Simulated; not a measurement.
# ZrSe2: the effect of functional

ZrSe2:

```
Zr Se
1.0
     3.74667    0.00000    0.00000
    -1.87333    3.24471    0.00000
     0.00000    0.00000    6.10831
Zr Se
1 2
Direct
  0.00000 0.00000 0.00000
  0.66667 0.33333 0.75000
  0.33333 0.66667 0.25000
```

The cell isn't the ideal one: volume scaled by 0.96.

Alike in all runs:

```yaml
Program: an electronic-structure code
Task: single point
Potentials_or_basis: all-electron LAPW, scalar-relativistic
Cutoff: 223 eV (chosen from the basis error)
Basis_error_allowed: 0.002 eV/atom
k_mesh: 8 × 8 × 5
Occupations: fermi-dirac, width 0.05 eV
Spin: no spin polarisation
```

```csv
functional,gap on the mesh (eV),pressure (GPa),largest force (eV/Å)
LDA,0.29,0.1,0.37
PBEsol,?,?,?
r2SCAN,0.66,5.3,0.63
```

Q: What does the run with functional PBEsol give?

A: gap on the mesh 0.31 eV; pressure 2.2 GPa; largest force 0.55 eV/Å.

Caveats: an odd mesh through Γ misses points on the zone boundary, where band edges often lie; this functional lacks dispersion, which binds the layers, so the pressure and a relaxed spacing across them are unreliable (some runs).

Wall-clock times with 3 atoms in the input: LDA single point, 15 s; PBEsol single point, 17 s; r2SCAN single point, 20 s. They ran on 2 threads of Intel Xeon Platinum 8375C (Ice Lake). Each time covers all that its run computed. The hosts were shared, and the program was a development build.
